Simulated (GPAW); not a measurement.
# ZnS (Wurtzite-2H) (P6_3mc) in GPAW: notebook, part 2 of 2

GPAW 26.7.0.

## 4. Relaxation of cell and atoms, BLYP+D3(BJ)

File run.py:

```python
from ase.calculators.mixing import SumCalculator
from ase.filters import FrechetCellFilter
from ase.io import read, write
from ase.optimize import BFGS
from dftd3.ase import DFTD3
from gpaw import GPAW, PW, setup_paths

setup_paths.insert(0, '.')

atoms = read('POSCAR')

calc = GPAW(mode=PW(600),
            xc='BLYP',
            kpts={'size': (6, 6, 3), 'gamma': True},
            occupations={'name': 'fermi-dirac', 'width': 0.05},
            nbands=31,
            convergence={'density': 1e-05, 'energy': 1e-05},
            eigensolver='davidson',
            maxiter=150,
            txt='gpaw.txt')
atoms.calc = SumCalculator([calc, DFTD3(method='blyp', damping='d3bj')])
opt = BFGS(FrechetCellFilter(atoms), trajectory='relax.traj', logfile='-')
done = opt.run(fmax=0.05, steps=100)
calc.write('gs.gpw')
write('result.traj', atoms)
print('Converged:', done)
print('Cell:', atoms.cell.cellpar().round(4))
print('Volume:', round(atoms.get_volume(), 4))
print(atoms.get_scaled_positions().round(5))
```

File POSCAR:

```
ZnS
1.0
    3.8110000000      0.0000000000      0.0000000000
   -1.9055000000      3.3004228138      0.0000000000
    0.0000000000      0.0000000000      6.2340000000
Zn S
2 2
Direct
    0.6666666667      0.3333333333      0.5000000000
    0.3333333333      0.6666666667      0.0000000000
    0.6666666667      0.3333333333      0.8850000000
    0.3333333333      0.6666666667      0.3850000000
```

Run with:

```bash
$ gpaw-setup -f BLYP S Zn
$ OMP_NUM_THREADS=1 python run.py
```

Run time: 89 s. Hardware: 1 thread of Intel Xeon Platinum 8488C (Sapphire Rapids), shared host; peak memory 0.27 GiB.

Results (log left out):

- Free energy: -14.2670 eV
- Relaxed volume: 19.33 Å³/atom
- Relaxed cell: a = 3.788 Å, b = 3.788 Å, c = 6.221 Å, α = 90.00°, β = 90.00°, γ = 120.00°
- Space group after relaxing (to 0.05 Å): P6_3mc (No. 186)
- Energy gained by relaxing: 6.5 meV/atom
- Ionic steps: 6
- Pressure after relaxing: 0.2 GPa
- Largest force after relaxing: 0.013 eV/Å
- Band gap on the k mesh: 2.25 eV, direct
- Dispersion energy per atom: -0.682 eV

Forces in eV/Å, atoms in the order of the input:
```
Zn   0.000  0.000  0.013
Zn   0.000  0.000  0.013
S    0.000  0.000 -0.013
S    0.000  0.000 -0.013
```

Stress tensor (GPa, compression positive):
```
0.13 0.00 0.00
0.00 0.13 0.00
0.00 0.00 0.41
```

Step by step:
```
step  energy change (eV)  largest force (eV/Å)  pressure (GPa)  volume (Å³)
   1              0.0000                0.3370           -0.66        78.41
   2             -0.0067                0.2917           -0.64        78.34
   3             -0.0231                0.0630           -0.30        77.86
   4             -0.0241                0.0152           -0.36        77.91
   5             -0.0244                0.0143           -0.31        77.87
   6             -0.0261                0.0129            0.22        77.30
```

Final structure:
```cif
data_structure
_symmetry_space_group_name_H-M 'P 1'
_symmetry_Int_Tables_number 1
_cell_length_a 3.7880
_cell_length_b 3.7880
_cell_length_c 6.2207
_cell_angle_alpha 90.000
_cell_angle_beta 90.000
_cell_angle_gamma 120.000
_cell_volume 77.30
loop_
_atom_site_label
_atom_site_type_symbol
_atom_site_fract_x
_atom_site_fract_y
_atom_site_fract_z
_atom_site_occupancy
Zn1 Zn 0.66667 0.33333 0.50557 1
Zn2 Zn 0.33333 0.66667 0.00557 1
S1 S 0.66667 0.33333 0.87944 1
S2 S 0.33333 0.66667 0.37943 1
```

Levels at points of the mesh, in eV from the valence-band top:
| k point | band 15 | band 16 | band 17 | band 18 | band 19 | band 20 | band 21 | band 22 |
| --- | --- | --- | --- | --- | --- | --- | --- | --- |
| (0.00, 0.00, 0.00) | -0.91 | -0.09 | 0.00 | 0.00 | 2.25 | 3.14 | 6.31 | 6.31 |
| (0.50, 0.50, 0.00) | -3.31 | -2.27 | -1.70 | -0.90 | 3.72 | 4.27 | 5.20 | 6.93 |

Caveat: the real-space grid changes only in steps as the cell moves.

## 5. Relaxation of cell and atoms, rSCAN+D3(BJ)

File run.py:

```python
from ase.calculators.mixing import SumCalculator
from ase.filters import FrechetCellFilter
from ase.io import read, write
from ase.optimize import FIRE
from dftd3.ase import DFTD3
from gpaw import GPAW, PW

atoms = read('ZnS.xyz')

calc = GPAW(mode=PW(600),
            xc='MGGA_X_RSCAN+MGGA_C_RSCAN',
            kpts={'size': (6, 6, 3), 'gamma': True},
            occupations={'name': 'fermi-dirac', 'width': 0.05},
            nbands=31,
            convergence={'density': 1e-05, 'energy': 1e-05},
            maxiter=150,
            txt='gpaw.txt')
atoms.calc = SumCalculator([calc, DFTD3(method='rscan', damping='d3bj')])
opt = FIRE(FrechetCellFilter(atoms), trajectory='relax.traj', logfile='-')
done = opt.run(fmax=0.02, steps=40)
calc.write('gs.gpw')
write('result.traj', atoms)
print('Converged:', done)
print('Cell:', atoms.cell.cellpar().round(4))
print('Volume:', round(atoms.get_volume(), 4))
print(atoms.get_scaled_positions().round(5))
```

File ZnS.xyz:

```xyz
4
Lattice="3.8110000000 0.0000000000 0.0000000000 -1.9055000000 3.3004228138 0.0000000000 0.0000000000 0.0000000000 6.2340000000" Properties=species:S:1:pos:R:3 pbc="T T T"
Zn     1.9055000002      1.1001409378      3.1170000000
Zn    -0.0000000002      2.2002818760      0.0000000000
S      1.9055000002      1.1001409378      5.5170900000
S     -0.0000000002      2.2002818760      2.4000900000
```

Potentials or basis: GPAW PAW data sets (gpaw-data 1.2.1), pw.

Run with:

```bash
$ OMP_NUM_THREADS=1 python run.py
```

Wall time 20 min (1 thread of AMD EPYC 9R45 (Zen 5), shared host); peak memory 1.6 GiB.

Results (log left out):

- Free energy: -56.8273 eV
- Relaxed volume: 19.12 Å³/atom
- Relaxed cell: a = 3.779 Å, b = 3.779 Å, c = 6.184 Å, α = 90.00°, β = 90.00°, γ = 120.00°
- Space group after relaxing (to 0.05 Å): P6_3mc (No. 186)
- Energy gained by relaxing: 8.4 meV/atom
- Ionic steps: 25
- Pressure after relaxing: 0.0 GPa
- Largest force after relaxing: 0.017 eV/Å
- Band gap on the k mesh: 2.89 eV, direct
- Dispersion energy per atom: -0.181 eV

Forces on the atoms (eV/Å):
```
Zn   0.000  0.000  0.017
Zn   0.000  0.000  0.017
S    0.000  0.000 -0.017
S    0.000  0.000 -0.017
```

Stress tensor (GPa, compression positive):
```
-0.12  0.00  0.00
 0.00 -0.12  0.00
 0.00  0.00  0.15
```

Step by step:
| step | energy change (eV) | largest force (eV/Å) | pressure (GPa) | volume (Å³) |
| --- | --- | --- | --- | --- |
| 1 | 0.0000 | 0.3193 | -1.85 | 78.41 |
| 2 | -0.0057 | 0.2915 | -1.75 | 78.28 |
| 3 | -0.0151 | 0.2330 | -1.55 | 78.02 |
| 4 | -0.0249 | 0.1437 | -1.23 | 77.65 |
| 5 | -0.0308 | 0.0252 | -0.79 | 77.19 |
| 6 | -0.0307 | 0.1019 | -0.20 | 76.64 |
| 7 | -0.0308 | 0.0973 | -0.20 | 76.64 |
| 8 | -0.0312 | 0.0886 | -0.19 | 76.63 |
| 9 | -0.0316 | 0.0761 | -0.19 | 76.62 |
| 10 | -0.0321 | 0.0603 | -0.17 | 76.61 |
| 11 | -0.0325 | 0.0421 | -0.16 | 76.59 |
| 12 | -0.0328 | 0.0222 | -0.14 | 76.57 |
| 13 | -0.0331 | 0.0021 | -0.11 | 76.55 |
| 14 | -0.0332 | 0.0198 | -0.08 | 76.52 |
| 15 | -0.0332 | 0.0391 | -0.04 | 76.48 |
| 16 | -0.0332 | 0.0385 | -0.04 | 76.48 |
| 17 | -0.0332 | 0.0376 | -0.04 | 76.48 |
| 18 | -0.0332 | 0.0365 | -0.04 | 76.48 |
| 19 | -0.0333 | 0.0348 | -0.04 | 76.48 |
| 20 | -0.0333 | 0.0328 | -0.04 | 76.48 |
| 21 | -0.0333 | 0.0307 | -0.04 | 76.48 |
| 22 | -0.0333 | 0.0280 | -0.03 | 76.48 |
| 23 | -0.0334 | 0.0249 | -0.03 | 76.48 |
| 24 | -0.0334 | 0.0211 | -0.03 | 76.47 |
| 25 | -0.0334 | 0.0167 | -0.03 | 76.47 |

Final structure:
```
Zn S
1.0
     3.77885    0.00000    0.00000
    -1.88943    3.27258    0.00000
     0.00000    0.00000    6.18352
Zn S
2 2
Direct
  0.66667 0.33333 0.50498
  0.33333 0.66667 0.00498
  0.66667 0.33333 0.88001
  0.33333 0.66667 0.38001
```

Levels at points of the mesh, in eV from the valence-band top:
```csv
k point,band 14,band 15,band 16,band 17,band 18,band 19,band 20,band 21,band 22,band 23
"(0.00, 0.00, 0.00)",-0.96,-0.96,-0.07,0.00,0.00,2.89,3.62,6.73,6.73,7.04
"(0.50, 0.50, 0.00)",-4.28,-3.46,-2.41,-1.78,-0.95,3.99,4.83,5.43,7.33,8.09
```

Caveat: the real-space grid changes only in steps as the cell moves; the PAW data sets were made with another functional, which shifts forces and pressure a little.

## 6. Overview

| level | potentials or basis | cell | eigensolver | optimizer | fmax | max steps | target pressure | gap on the mesh (eV) | pressure (GPa) | relaxed volume (Å³/atom) | largest force (eV/Å) |
| --- | --- | --- | --- | --- | --- | --- | --- | --- | --- | --- | --- |
| BLYP+D4 | PAW data sets generated in the run's folder for this functional, pw | relaxed to 10 GPa | davidson | BFGS | 0.05 eV/Å | 40 | 10 GPa | 2.68 | 9.9 | - | 0.03 |
| BLYP | PAW data sets generated in the run's folder for this functional, pw | relaxed | davidson | BFGS | 0.02 eV/Å | 40 | - | 1.84 | 0.0 | 21.15 | 0.01 |
| BLYP+D3(BJ) | PAW data sets generated in the run's folder for this functional, pw | relaxed | davidson | BFGS | 0.05 eV/Å | 100 | - | 2.25 | 0.2 | 19.33 | 0.01 |
| rSCAN+D3(BJ) | GPAW PAW data sets (gpaw-data 1.2.1), pw | relaxed | - | FIRE | 0.02 eV/Å | 40 | - | 2.89 | 0.0 | 19.12 | 0.02 |

Alike in all rows: task relaxation of cell and atoms; no spin polarisation; k mesh 6 × 6 × 3; cutoff (eV) 600; smearing fermi-dirac 0.05 eV.

Caveats: the real-space grid changes only in steps as the cell moves; the PAW data sets were made with another functional, which shifts forces and pressure a little (some runs).

Total energies depend on the potentials used, so only differences within one code and one set of settings carry meaning.
